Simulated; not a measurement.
Au:

```
CELL_PARAMETERS angstrom
0.00000 2.03500 2.03500
2.03500 0.00000 2.03500
2.03500 2.03500 0.00000
ATOMIC_POSITIONS crystal
Au 0.00000 0.00000 0.00000
```

Base run:

| Item | Value |
| --- | --- |
| Program | unnamed code |
| Functional | PBEsol-PBE |
| Potentials or basis | all-electron PAW datasets made for the crystal |
| Cutoff | 260 eV |
| Density cutoff | 1040 eV |
| k mesh | 11 × 11 × 11 |
| Occupations | fermi-dirac, width 0.1 eV |
| Spin | no spin polarisation |

Its results: band gap on the k mesh none (metal or under the smearing width); pressure -0.9 GPa.

Q: The run is repeated on the same cell with these changes: functional from PBEsol-PBE to PBE-LDA; spin from no spin polarisation to collinear spin, ferromagnetic start. What comes out?

A: Band gap on the k mesh none (metal or under the smearing width); pressure 28.0 GPa; net moment 0.00 μB per cell.

Several settings changed at once, so the effect can't be laid on one alone.

Caveats: the program warned that the printed levels may be off, so bands, gaps and densities of states are rough (some runs); the pressure on the cell as given is tens of GPa (some runs).

Not every run made on this cell is shown here.

Timing: of two timed runs behind this, the shorter took 2.4 s of wall time and the longer 22 s, on one thread of Intel Xeon 6975P-C (Granite Rapids) or Intel Xeon Platinum 8488C (Sapphire Rapids). The hosts were shared, and the program was a development build.
